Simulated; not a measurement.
Bicrystals of relaxed bulk Ag (Fm-3m, 17.83 Å³/atom, gap on the mesh 0.00 eV): one grain is mirrored in the boundary plane and shifted (fractions of the plane's cell), where said the two species change places in it, close atoms are joined, tilt boundaries are opened by 0.15 Å, then atoms and the cell's height are relaxed. Energies are the mean of the cell's two boundaries over the bulk on a matched mesh; other shifts may lie lower.

Method: DFT PBE, scalar-relativistic, plane waves, PAW.

Cutoff 420 eV, Gaussian smearing of 0.10 eV, energies at zero smearing, symmetry of each start kept, no spin polarisation.

| start | atoms | k mesh | boundary energy (mJ/m²) | excess width (Å) | gap on the mesh (eV) |
| --- | --- | --- | --- | --- | --- |
| Σ5 (210), mirror between planes, shift [0.5, 0] | 20 | 10×10×2 | 633 | 0.40 | 0 |
| Σ5 (210), mirror between planes, shift [0, 0] | 18 | 10×10×2 | 560 | 0.43 | 0 |

Small energy differences in metals hang on the k mesh (about 10 mJ/m² or 1 to 2 meV/atom on the mesh of the relaxation).

Cost: 2 runs of about 68 core-minutes in all, on Arm Neoverse V2 (shared hosts).